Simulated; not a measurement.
# MnNi3 (Pm-3m): reference runs

Aim: a first look at MnNi3 with PBE, on the cell as given and on a disturbed one.

All numbers are computed with an electronic-structure code; they aren't measurements. Logs are shortened: lines on timing, memory, paths and dates and some standing lists are left out, and cuts for length are marked.

**1. The crystal as given**

It takes space group Pm-3m (No. 221, cubic). The conventional cell has a = 3.593 Å, b = 3.593 Å, c = 3.593 Å, α = 90.00°, β = 90.00°, γ = 90.00°. Ni (site symmetry 4/mmm) has 8 Ni at 2.54 Å and 4 Mn at 2.54 Å as nearest neighbours. Mn (site symmetry m-3m) has 12 Ni at 2.54 Å as nearest neighbours.

**2. Single point, PBE, collinear spin, ferromagnetic start**

input.yaml reads:

```yaml
crystal:
  lattice:
    - [3.593, 0.0, 0.0]
    - [0.0, 3.593, 0.0]
    - [0.0, 0.0, 3.593]
  atoms:
    - { symbol: Ni, position: [0.5, 0.5, 0.0], spin: 1.0 }
    - { symbol: Ni, position: [0.5, 0.0, 0.5], spin: 1.0 }
    - { symbol: Ni, position: [0.0, 0.5, 0.5], spin: 1.0 }
    - { symbol: Mn, position: [0.0, 0.0, 0.0], spin: 4.0 }
kpoints:
  mp_grid: { grid: [7, 7, 7] }
scf:
  occupations: { method: fermi_dirac, width: 0.05 }
hamiltonian:
  xc: pbe
  pseudopotentials: { kind: all_electron, lapw: { basis_error: 0.001 } }
magnetization:
  spin_polarized: true
output:
  forces: true
  stress: true
  eigenvalues: true
  populations: true
```

Potentials or basis: all-electron LAPW, scalar-relativistic.

The run is started by

```sh
> dft run input.yaml --threads 4 --pin off --max-ram 12288MiB --backend cpu --events-out ev --progress --plain --runs-dir out
```

What it wrote:

```text
Warning: RAYON_NUM_THREADS=4 ignored (pool sized by the plan → 4); use --threads N
Ni: projections on atomic orbitals take those of the free atom 1s2 2s2 2p6 3s2 3p6 3d8 4s2, of charge +0.00 (hamiltonian.pseudopotentials.projection_atoms)
Mn: projections on atomic orbitals take those of the free atom 1s2 2s2 2p6 3s2 3p6 3d5 4s2, of charge +0.00 (hamiltonian.pseudopotentials.projection_atoms)
LAPW: plane waves up to 8.807 Å⁻¹, error target 1.0e-3 eV per atom; small_component_spin mean_spin; Mn in spheres of 1.270 Å, 15 of its electrons in bands, Dirac shells []; Ni in spheres of 1.270 Å, 18 of its electrons in bands, Dirac shells [] (how accurate: hamiltonian.pseudopotentials.lapw.basis_error, Limitations)
Engine: dft, x86_64-unknown-linux-gnu
Pseudopotentials: kind: all_electron
Pseudopotential: Ni, LAPW, valence charge 18, lapw/all_electron/scalar/gaussian/Ni, Koelling and Harmon's equation, gaussian nucleus
Pseudopotential: Mn, LAPW, valence charge 15, lapw/all_electron/scalar/gaussian/Mn, Koelling and Harmon's equation, gaussian nucleus
Functional definition: PBE
  parameter kappa = 0.804
  parameter beta = 0.06672455060314922
  exchange = pbe_x(kappa = kappa, mu = beta*pi^2/3)
  correlation = pbe_c(beta = beta)
Crystal: 4 atoms, lattice volume = 46.384 Å³
Basis set: ecut = 295.5172218327163 eV, 515 PW (Γ), exchange–correlation at level 2
Bands: 46, of which v1, the nominal top of the filled ones, is band 35 counted from 1 (34 counted from 0)
Symmetry: 48 space group operations
Space group: Pm-3m (ITA 221), of the structure as read, at distance tolerance 3.6e-5 Å
Magnetic group: BNS 221.92 (UNI 1594), of the structure as read, at distance tolerance 3.6e-5 Å
k-points: 20 of 343
Non-local potential: Ni, projectors of the file, none
Non-local potential: Mn, projectors of the file, none
Initial density: superposition of atomic densities (chi_scale 0.1, normalization cell)
Starting moments: Σ|m| = 7 μB on 4 of 4 sites
Initial wavefunctions: plane waves of lowest kinetic energy (no species holds an atomic orbital)
Functional: x = pbe(κ = 0.804, μ = 0.2195149727645171), c = pbe(β = 0.06672455060314922)
iter 1 solved again at ethr=2.36e-4 eV; its pass at ethr=1.00e-1 eV (dr2=1.63e-1 eV) is discarded
SCF iter   1: F=—  HF=-155677.098876 eV  |F-HF|=—  |Δ(HF+E_count)|=         —  Δρ=2.57e-2 (↑2.54e-2 ↓2.57e-2)  dr2=1.62e-1  dr2_m=2.53e-1  M=4.857 μB ∫|m|=5.080 μB  β_m=0.30  ethr=2.36e-4  ⟨swp⟩=2.7  Hψ=12986  notcnv=0
Mixer restart at iter 1: flushing history
preconditioner: auto → Kerker (q_TF=auto, 2.915 Å⁻¹)  [metal: Δε(μ)=0.010 eV  Ē_g=9.103 eV  σ=0.050 eV  W_gap=0.05  n_scr=18 (ndim 8)  ℏωp=33.2 eV  f_vac=0.000  D(μ)=4.42/eV (n_scr^D=56)]
spin=Collinear: Kerker preconditioning applied to the charge; magnetization (m = ρ↑ − ρ↓) channel mixes plain (no charge-response kernel on spin).
SCF iter   2: F=—  HF=-155677.112465 eV  |F-HF|=—  |Δ(HF+E_count)|=   1.36e-2  Δρ=1.60e-2 (↑1.57e-2 ↓1.60e-2)  dr2=1.89e-2  dr2_m=1.03e-1  M=4.971 μB ∫|m|=5.259 μB  β_m=0.46  ethr=2.35e-4  ⟨swp⟩=2.0  Hψ=5497  notcnv=0
SCF iter   3: F=—  HF=-155677.195206 eV  |F-HF|=—  |Δ(HF+E_count)|=   8.27e-2  Δρ=1.10e-2 (↑1.05e-2 ↓1.10e-2)  dr2=1.45e-1  dr2_m=3.17e-2  M=4.706 μB ∫|m|=5.081 μB  β_m=0.40  ethr=2.74e-5  ⟨swp⟩=3.0  Hψ=5748  notcnv=0
SCF iter   4: F=—  HF=-155677.160980 eV  |F-HF|=—  |Δ(HF+E_count)|=   3.42e-2  Δρ=1.37e-3 (↑1.23e-3 ↓1.37e-3)  dr2=3.01e-3  dr2_m=1.73e-4  M=4.860 μB ∫|m|=5.300 μB  β_m=0.38  ethr=2.74e-5  ⟨swp⟩=2.5  Hψ=5501  notcnv=0
SCF iter   5: F=—  HF=-155677.163706 eV  |F-HF|=—  |Δ(HF+E_count)|=         —  Δρ=1.16e-3 (↑1.05e-3 ↓1.16e-3)  dr2=2.87e-3  dr2_m=8.98e-5  M=4.863 μB ∫|m|=5.310 μB  β_m=0.69  ethr=4.37e-6  ⟨swp⟩=2.0  Hψ=5096  notcnv=0
the basis was enlarged: its passes take 2.3 MiB over the memory plan, 4 of 4 planned eigensolver slots
SCF iter   6: F=—  HF=-155677.166107 eV  |F-HF|=—  |Δ(HF+E_count)|=   2.40e-3  Δρ=6.38e-4 (↑6.38e-4 ↓5.49e-4)  dr2=7.72e-4  dr2_m=4.26e-5  M=4.873 μB ∫|m|=5.344 μB  β_m=0.68  ethr=4.16e-6  ⟨swp⟩=2.0  Hψ=5096  notcnv=0
iter 7 solved again at ethr=6.33e-8 eV; its pass at ethr=1.12e-6 eV (dr2=4.37e-5 eV) is discarded
SCF iter   7: F=—  HF=-155677.165782 eV  |F-HF|=—  |Δ(HF+E_count)|=   3.24e-4  Δρ=1.27e-4 (↑1.03e-4 ↓1.27e-4)  dr2=4.36e-5  dr2_m=2.01e-7  M=4.886 μB ∫|m|=5.371 μB  β_m=0.82  ethr=6.33e-8  ⟨swp⟩=2.0  Hψ=8728  notcnv=0
SCF iter   8: F=—  HF=-155677.165861 eV  |F-HF|=—  |Δ(HF+E_count)|=   7.91e-5  Δρ=8.09e-5 (↑8.09e-5 ↓6.17e-5)  dr2=1.70e-5  dr2_m=2.80e-7  M=4.885 μB ∫|m|=5.370 μB  β_m=0.91  ethr=6.32e-8  ⟨swp⟩=2.0  Hψ=5090  notcnv=0
SCF iter   9: F=—  HF=-155677.165862 eV  |F-HF|=—  |Δ(HF+E_count)|=   1.04e-6  Δρ=2.41e-5 (↑2.41e-5 ↓2.12e-5)  dr2=1.90e-6  dr2_m=2.23e-8  M=4.886 μB ∫|m|=5.371 μB  β_m=0.96  ethr=2.47e-8  ⟨swp⟩=2.0  Hψ=5090  notcnv=0
SCF iter  10: F=—  HF=-155677.165863 eV  |F-HF|=—  |Δ(HF+E_count)|=   3.64e-7  Δρ=2.98e-6 (↑2.98e-6 ↓2.98e-6)  dr2=1.82e-8  dr2_m=7.73e-10  M=4.887 μB ∫|m|=5.371 μB  β_m=0.98  ethr=2.75e-9  ⟨swp⟩=2.0  Hψ=5090  notcnv=0
SCF iter  11: F=—  HF=-155677.165863 eV  |F-HF|=—  |Δ(HF+E_count)|=   1.56e-8  Δρ=3.81e-6 (↑3.40e-6 ↓3.81e-6)  dr2=4.92e-8  dr2_m=7.59e-10  M=4.887 μB ∫|m|=5.371 μB  β_m=0.83  ethr=2.64e-11  ⟨swp⟩=2.1  Hψ=5093  notcnv=0
SCF iter  12: F=-155677.165863 eV  HF=-155677.165863 eV  |F-HF|=2.89e-8  |Δ(HF+E_count)|=   4.34e-9  Δρ=1.97e-6 (↑1.33e-6 ↓1.97e-6)  dr2=8.45e-9  dr2_m=1.46e-10  M=4.887 μB ∫|m|=5.371 μB  ethr=2.64e-11  ⟨swp⟩=2.0  Hψ=5090  notcnv=0
SCF 1 converged in 12 iterations: F = -155677.165863 eV  dr2 = 8.45e-9
SCF converged after 12 iterations
Magnetization: 4.8868 μB (36.9434 up, 32.0566 down)
Absolute magnetization: 5.3712 μB (∫|ρ↑−ρ↓|)
Spin contamination: 0.1772 ħ² per cell (⟨S²⟩ above its minimum at these occupations)
Per-site moments (μB) at R_I (Å): [(0.5525082482973662, 1.270317313472428), (0.5525082482973662, 1.270317313472428), (0.5525082482973662, 1.270317313472428), (3.2970111871762384, 1.270317313472428)]
Free energy (F): -155677.165863 eV
Harris-Foulkes:  -155677.165863 eV  (|F-HF|=2.89e-8)
Internal energy: -155677.140155 eV  (E = F + TS)
E sigma→0 (E₀):  -155677.153009 eV
Entropy (-TS):   -0.025708 eV (-6.427 meV/atom)
Fermi energy:    17.405765 eV
--- Per-component energies (eV) ---
  E_band       = -1082.157698
  E_kinetic    = 158062.161910
  E_xc         = -6616.555321
  E_electrostatic = -307122.746743  (all electrons and nuclei)
  E_smearing   = -0.025708  (= −TS)
  E_closure    = 0.000000  (closes the sum)
  E_atoms      = -155646.004031  (free atoms, spherical and without spin; not in F)
  Σ components = -155677.165863   (vs F -155677.165863, Δ=0.00e0)
  Basis errors (estimates in eV, not in F): energy 2.1e-4 per atom: plane waves 1.7e-4 (1.2e-4 summed), levels above the bands 5.0e-116, relativity 5.4e-9, radial functions 4.2e-5, core shells 8.9e-9; eigenvalues (radial functions only) 6.4e-7; not estimated: angular momenta, meshes, grids; target (lapw.basis_error) 1.0e-3; muffin-tin radii Mn 1.270 Å, Ni 1.270 Å
--- Forces (eV/Å), atoms counted from 1 ---
  atom   1  Ni    -0.00000000    -0.00000000    -0.00000000
  atom   2  Ni    -0.00000000     0.00000000     0.00000000
  atom   3  Ni     0.00000000     0.00000000    -0.00000000
  atom   4  Mn     0.00000000    -0.00000000     0.00000000
  max |Σ_I F_I| component: 4.11e-31 eV/Å
--- Stress (GPa, compression-positive) ---
       -4.015042       0.000000       0.000000
        0.000000      -4.015042       0.000000
        0.000000       0.000000      -4.015042
  P = ⅓ Tr σ = -4.0150 GPa (-40.150 kbar)
--- Band table (eV; the first three rows and the last of 40) ---
  k-point 0 ↑: bands = ["-86.0368", "-86.0119", "-86.0119", "-63.1000", "-46.4621", "-46.4621", "-46.4621", "-46.3915", "-46.3915", "-46.3915", "-46.3460", "-46.3460", "-46.3460", "-31.8362", "-31.8362", "-31.8362", "8.7986", "12.7097", "12.7097", "13.2787", "13.4250", "13.4250", "13.4250", "15.2177", "15.2177", "15.2177", "16.3210", "16.3210", "16.8004", "16.9550", "16.9550", "16.9550", "17.1767", "17.1767", "17.5234", "17.5234", "17.5234", "19.8376", "19.8376", "19.8376", "26.3510", "26.3510", "26.8592", "31.1622", "31.1622", "31.1622"]
  k-point 1 ↑: bands = ["-86.0357", "-86.0130", "-86.0119", "-63.1000", "-46.4588", "-46.4588", "-46.4565", "-46.3924", "-46.3924", "-46.3917", "-46.3519", "-46.3483", "-46.3483", "-31.8377", "-31.8363", "-31.8363", "9.0557", "12.7773", "12.8406", "13.3696", "13.5065", "13.5159", "13.5159", "15.1212", "15.2924", "15.2924", "16.2319", "16.3554", "16.5795", "16.5795", "16.7153", "16.9552", "17.0601", "17.1054", "17.2004", "17.2004", "17.5226", "18.7015", "20.6112", "20.6112", "26.4122", "26.6928", "28.1367", "30.3284", "30.3284", "30.3961"]
  k-point 2 ↑: bands = ["-86.0328", "-86.0159", "-86.0119", "-63.0999", "-46.4504", "-46.4504", "-46.4409", "-46.3953", "-46.3953", "-46.3922", "-46.3682", "-46.3538", "-46.3538", "-31.8410", "-31.8365", "-31.8365", "9.8019", "12.7725", "13.1755", "13.6371", "13.7385", "13.7901", "13.7901", "14.8555", "15.5115", "15.5115", "15.7314", "15.7314", "15.9939", "16.4415", "16.4687", "16.7146", "16.7700", "16.7700", "16.9294", "16.9482", "16.9556", "17.5210", "22.1657", "22.1657", "26.6221", "26.8552", "28.2533", "28.2533", "29.0112", "29.9466"]
  k-point 19 ↓: bands = ["-85.2527", "-85.2514", "-85.2514", "-59.5146", "-45.7244", "-45.7199", "-45.7199", "-45.7182", "-45.6225", "-45.6225", "-45.6217", "-45.5771", "-45.5771", "-28.3322", "-28.3319", "-28.3319", "13.2612", "13.5108", "13.5108", "13.6329", "15.7805", "15.7805", "15.8193", "15.9086", "16.0560", "16.0560", "16.2869", "16.2869", "16.5623", "16.8010", "16.8010", "17.1511", "17.6682", "18.1430", "18.1430", "19.0039", "19.0039", "19.5182", "19.9287", "19.9287", "24.2015", "24.2015", "24.4932", "25.3276", "37.4765", "37.4765"]
--- Löwdin populations: 4 sites ---
  site symbol       q [e]    m [muB]
     0     Ni     27.7895     0.5387
     1     Ni     27.7895     0.5387
     2     Ni     27.7895     0.5387
     3     Mn     24.7601     3.4280
  spilling = 0.007995 (of n_electrons = 109.000000)
```

It took 9.1 s on 4 threads of Intel Xeon Platinum 8488C (Sapphire Rapids), shared host; peak memory 0.69 GiB.

Results:

```
Free energy            : -155677.1659 eV
Pressure               : -4.0 GPa
Band gap on the k mesh : none (metal or under the smearing width)
Net moment             : 4.89 μB per cell
Absolute moment        : 5.37 μB per cell
Site moments           : Ni +0.55; Mn +3.30 μB
```

**3. Single point, PBE, collinear spin, ferromagnetic start (atoms moved at random, drawn with an rms of 0.05 Å)**

input.yaml reads:

```yaml
crystal:
  lattice:
    - [3.593, 0.0, 0.0]
    - [0.0, 3.593, 0.0]
    - [0.0, 0.0, 3.593]
  atoms:
    - { symbol: Ni, position: [0.502492, 0.500543, 0.003239], spin: 1.0 }
    - { symbol: Ni, position: [0.49944, 0.011367, 0.492489], spin: 1.0 }
    - { symbol: Ni, position: [-0.01076, 0.50058, 0.496194], spin: 1.0 }
    - { symbol: Mn, position: [-0.001213, 0.001257, 0.003415], spin: 4.0 }
kpoints:
  mp_grid: { grid: [7, 7, 7] }
scf:
  occupations: { method: fermi_dirac, width: 0.05 }
hamiltonian:
  xc: pbe
  pseudopotentials: { kind: all_electron, lapw: { basis_error: 0.001 } }
magnetization:
  spin_polarized: true
output:
  forces: true
  stress: true
  eigenvalues: true
  populations: true
```

Potentials or basis: all-electron LAPW, scalar-relativistic.

The run is started by

```sh
> dft run input.yaml --threads 4 --pin off --max-ram 12288MiB --backend cpu --events-out ev --progress --plain --runs-dir out
```

It took 1.9 min on 4 threads of Intel Xeon Platinum 8488C (Sapphire Rapids), shared host; peak memory 1.9 GiB.

Results (log left out):

| Property | Result |
| --- | --- |
| Free energy | -155677.1432 eV |
| Pressure | -3.7 GPa |
| Largest force | 0.474 eV/Å |
| Band gap on the k mesh | none (metal or under the smearing width) |
| Net moment | 4.89 μB per cell |
| Absolute moment | 5.37 μB per cell |
| Site moments | Ni +0.56; Mn +3.28 μB |

Forces on the atoms (eV/Å):
```
Ni  -0.247  0.164 -0.253
Ni  -0.146 -0.322  0.316
Ni   0.346  0.162  0.192
Mn   0.047 -0.004 -0.255
```

Stress tensor (GPa, compression positive):
```
-3.72  0.12  0.10
 0.12 -3.73 -0.12
 0.10 -0.12 -3.72
```

Levels at points of the mesh, in eV from the Fermi level:
Spin up:
```csv
k point,band 35,band 36,band 37,band 38,band 39,band 40
"(0.00, 0.00, 0.00)",0.11,0.12,0.12,2.44,2.44,2.44
```
Spin down:
```tsv
k point	band 30	band 31	band 32	band 33	band 34	band 35
(0.00, 0.00, 0.00)	0.46	0.46	0.46	1.96	1.96	2.46
```
